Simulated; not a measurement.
**Pt: the effect of functional**

Pt:

```xyz
1
Lattice="-1.6051 1.6051 1.6051 1.6051 -1.6051 1.6051 1.6051 1.6051 -1.6051" Properties=species:S:1:pos:R:3 pbc="T T T"
Pt    0.0000    0.0000    0.0000
```

This isn't the form of Pt at room conditions, which is fcc.

The cell isn't the ideal one: volume scaled by 1.04.

Alike in all runs:

* Program: an electronic-structure code
* Task: single point
* Potentials or basis: all-electron LAPW, scalar-relativistic
* Cutoff: 269 eV (chosen from the basis error)
* Basis error allowed: 0.001 eV/atom
* k mesh: 12 × 12 × 12
* Occupations: fermi-dirac, width 0.05 eV
* Spin: no spin polarisation

Problem. One run gave: pressure -18.8 GPa. Which functional did it use?
A. LDA
B. r2SCAN
C. PBEsol

Solution. C.

```csv
functional,pressure (GPa)
LDA,-23.4
PBEsol,-18.8
r2SCAN,-14.7
```

Cost: 3 timed runs behind this took 9.9 to 16 s of wall time each, on one thread of Arm Neoverse N1 or Arm Neoverse V2. The hosts were shared, and the program was a development build.
